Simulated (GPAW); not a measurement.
# TaRu: single point with LDA

Crystal: TaRu.

```
CELL_PARAMETERS angstrom
1.65412 -2.34161 0.00000
1.65412 2.34161 0.00000
0.00000 0.00000 4.16242
ATOMIC_POSITIONS crystal
Ta 0.50000 0.50000 0.50000
Ru 0.00000 0.00000 0.00000
```

The cell comes from a database or a generator and needn't be the stable form of this composition.

```json
{
 "Program": "GPAW 26.7.0",
 "Task": "single point",
 "Functional": "LDA",
 "Potentials or basis": "the program's PAW data sets (release 1.2.1) made for this functional",
 "Cutoff": "600 eV",
 "Basis": "pw",
 "k mesh": "10 × 10 × 7",
 "Occupations": "fermi-dirac, width 0.05 eV",
 "Spin": "no spin polarisation"
}
```

The pressure is -14.3 GPa and the band gap on the k mesh is none (metal or under the smearing width).

Stress tensor (GPa, compression positive):
```
-13.27   0.00   0.00
  0.00 -15.27   0.00
  0.00   0.00 -14.49
```

Levels at points of the mesh, in eV from the Fermi level:
```csv
k point,band 12,band 13,band 14,band 15,band 16,band 17
"(0.00, 0.00, 0.00)",-2.63,-1.59,-0.33,-0.32,0.97,2.54
"(0.50, 0.00, 0.00)",-2.59,-1.86,-1.50,-0.73,0.02,2.79
"(0.50, 0.50, 0.00)",-4.05,0.61,1.10,1.86,3.03,3.98
```

Run time: 39 s on 1 thread of Intel(R) Xeon(R) 6975P-C (Granite Rapids), with other jobs on the host, peak memory 0.22 GiB.

Spin-orbit coupling is left out, which matters for the levels of Ta.
